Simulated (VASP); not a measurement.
A run of VASP 6.6.1:

File INCAR:

```
  PREC = Accurate
  ENCUT = 520
  EDIFF = 1E-7
  ISMEAR = -1
  SIGMA = 0.05
  LREAL = False
  LASPH = True
  NELM = 100
  ALGO = Normal
  ISIF = 2
  LWAVE = False
  LCHARG = True
  GGA = PE
  LELF = True
  LVHAR = True
  NBANDS = 15
```

KPOINTS

```
regular mesh
0
Gamma
  8 8 8
```

POSCAR

```
BaO
1.0
    0.0000000000      2.7500000000      2.7500000000
    2.7500000000      0.0000000000      2.7500000000
    2.7500000000      2.7500000000      0.0000000000
Ba O
1 1
Direct
   -0.0122640000      0.0104160000      0.0059950000
    0.5033200000      0.5062300000      0.5031880000
```

Potentials or basis: VASP PAW PBE potentials, release 64 (Ba_sv, O).

Command:

```sh
$ cat potpaw_PBE.64/Ba_sv/POTCAR potpaw_PBE.64/O/POTCAR > POTCAR
$ mpirun -np 1 vasp_std > vasp.out
```

Hardware: 1 thread of Intel(R) Xeon(R) Platinum 8559C (Emerald Rapids), on a shared host.

Task: Estimate the wall time of this run.

Result: Run time: 2.2 min on 1 thread of Intel(R) Xeon(R) Platinum 8559C (Emerald Rapids) (shared host), peak memory 0.29 GiB. Counts: scf iterations 15, k points 260.
